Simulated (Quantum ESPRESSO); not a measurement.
AlP:

```
P Al
1.0
     0.00000    2.72550    2.72550
     2.72550    0.00000    2.72550
     2.72550    2.72550    0.00000
P Al
1 1
Direct
  0.75000 0.75000 0.75000
  0.00000 0.00000 0.00000
```

```yaml
Program: Quantum ESPRESSO 7.5
Task: phonons
Functional: LDA
Potentials_or_basis: PseudoDojo 0.4.1 SR LDA stringent
Cutoff: 653 eV
Density_cutoff: 2612 eV
k_mesh: 6 × 6 × 6, shifted
Occupations: fermi-dirac, width 0.05 eV
Spin: no spin polarisation
Form_of_the_LDA_correlation: PW92
Mixing_beta: 0.5
Most_SCF_iterations: 120
SCF_threshold: 4e-10 Ry
```

The cell and the atoms were relaxed first, to 19.97 Å³/atom (a = 3.837 Å, b = 3.837 Å, c = 3.837 Å, α = 60.00°, β = 60.00°, γ = 60.00°), and the response was taken there.

The first run showed a gap, so the response started from a second, tighter run with fixed occupations.

Task: Where do the zone-centre optical modes lie?

Result: T2 at 441 cm⁻¹ (IR and Raman). Polar modes are given without the macroscopic field (transverse values).

Optical modes at Γ, degenerate ones joined, polar ones without the macroscopic field:
| cm⁻¹ | components | symmetry | active in | IR intensity, summed ((D/Å)²/amu) |
| --- | --- | --- | --- | --- |
| 441 | 3 | T2 | IR and Raman | 23.30 |

Zone-centre frequencies without and with the macroscopic field along z (cm⁻¹):
|  | optical modes in rising order |
| --- | --- |
| without | 441 441 441 |
| with the field | 441 441 494 |

The LDA phonon run behind this took 59 s on one thread of Arm Neoverse V2. The host was shared with other jobs, which can slow a run.
